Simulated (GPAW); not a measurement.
The system is MgSe.

```
Se Mg
1.0
     4.22147    0.00000    0.00000
    -2.11073    3.65590    0.00000
     0.00000    0.00000    6.81672
Se Mg
2 2
Direct
  0.33333 0.66667 0.37669
  0.66667 0.33333 0.87669
  0.33333 0.66667 0.99831
  0.66667 0.33333 0.49831
```

The cell comes from a database or a generator and needn't be the stable form of this composition.

- Program: GPAW 26.7.0
- Task: single point
- Functional: PBE
- Potentials or basis: GPAW PAW data sets (gpaw-data 1.2.1)
- Cutoff: 800 eV
- Basis: pw
- k mesh: 7 × 7 × 4
- Occupations: fermi-dirac, width 0.05 eV
- Spin: no spin polarisation

On this cell: pressure 1.1 GPa; largest force 0.011 eV/Å; band gap on the k mesh 2.68 eV, direct.

The same run follows on a disturbed copy (atoms moved at random, drawn with an rms of 0.05 Å):

```
CELL_PARAMETERS angstrom
4.22147 0.00000 0.00000
-2.11073 3.65590 0.00000
0.00000 0.00000 6.81672
ATOMIC_POSITIONS crystal
Se 0.32686 0.66897 0.37520
Se 0.65941 0.32376 0.87127
Mg 0.32781 0.66311 0.99735
Mg 0.67157 0.34118 0.50094
```

Problem. What changes?

Solution. The energy moves by +3.6 meV/atom; pressure 1.2 GPa; largest force 0.353 eV/Å; band gap on the k mesh 2.68 eV, direct.

Forces on the atoms (eV/Å):
```
Se   0.187  0.088  0.008
Se  -0.026  0.122  0.307
Mg   0.020 -0.103 -0.032
Mg  -0.181 -0.107 -0.283
```

Stress tensor (GPa, compression positive):
```
 0.78  0.33 -0.18
 0.33  0.92 -0.25
-0.18 -0.25  1.80
```

Timing: of two timed runs behind this (PBE single point; inputs of 4 atoms), the shorter took 65 s of wall time and the longer 4.4 min, on one thread of Intel Xeon at 2.7 GHz. The hosts were shared, so the times are rough.
